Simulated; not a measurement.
**Deforming YN**

```
CELL_PARAMETERS angstrom
0.00000 2.44836 2.44836
2.44836 0.00000 2.44836
2.44836 2.44836 0.00000
ATOMIC_POSITIONS crystal
Y 0.00000 0.00000 0.00000
N 0.50000 0.50000 0.50000
```

Atom numbers follow the list: Y1, N2.

The cell is the one relaxed in the Materials Project (mp-2114), not relaxed further here; entries there can be hypothetical.

All numbers below come from an electronic-structure code, DFT, r2SCAN, all-electron PAW with datasets made for the crystal, scalar-relativistic.

Sampling and basis: a Γ-centred 13×13×13 k mesh, Fermi–Dirac smearing of 0.08 eV, cutoff 280 eV (chosen by the program for this cell), no spin polarisation.

The unchanged cell is at -0.09 GPa, so energy changes include a term −P ΔV where the volume moves.

Semilocal functionals give too small gaps.

x, y and z are the Cartesian axes of the cell as listed; fractional coordinates follow a strain, and an engineering shear is twice the off-diagonal strain component.

Vzz stands for the principal value of largest size of the field-gradient tensor, whatever its axis.

No spin–orbit coupling: at heavy atoms the gradients can be off by tens of per cent for that reason.

Q: One change gave: energy change +2 meV/atom; stress change (xx, yy, zz, yz, xz, xy) 0.00, 0.00, 0.00, -1.34, -1.34, -1.34 GPa, compression positive; Vzz in 10²¹ V/m²: Y1 0 → -0.62 (η = 0.00), N2 0 → 0.11 (η = 0.00); gap on the k mesh 0.61 → 0.59 eV. Which change was it?
A. equal xy, yz and zx engineering shear strains of -4 %
B. atom 1 (Y) moved by (0.0462, 0.0462, 0.0462) Å
C. equal xy, yz and zx engineering shear strains of +1 %

A: C. For equal xy, yz and zx engineering shear strains of -4 %: energy change +28 meV/atom; stress change (xx, yy, zz, yz, xz, xy) 0.03, 0.03, 0.03, 4.80, 4.80, 4.80 GPa, compression positive; Vzz in 10²¹ V/m²: Y1 0 → 2.45 (η = 0.00), N2 0 → -0.36 (η = 0.00); gap on the k mesh 0.61 → 0.41 eV. For atom 1 (Y) moved by (0.0462, 0.0462, 0.0462) Å: energy change +3 meV/atom; stress change (xx, yy, zz, yz, xz, xy) 0.21, 0.21, 0.21, -0.05, -0.05, -0.05 GPa, compression positive; change of the force on Y1 (-0.090, -0.090, -0.090) eV/Å; Vzz in 10²¹ V/m²: Y1 0 → 0.29 (η = 0.00), N2 0 → 0.09 (η = 0.00); gap on the k mesh 0.61 → 0.80 eV.

Q: What force constant does this one finite step give for Y1 along its displacement (all its periodic images move with it)?

A: k = −ΔF·u/|u|² = 1.95 eV/Å², so the force pulls the atom back.

Cost: 4 timed runs behind this (inputs of 2 atoms) needed 18 to 26 s of wall time each, on one thread of Arm Neoverse V1 (where recorded). Some hosts were shared with other jobs. The program was a development build.
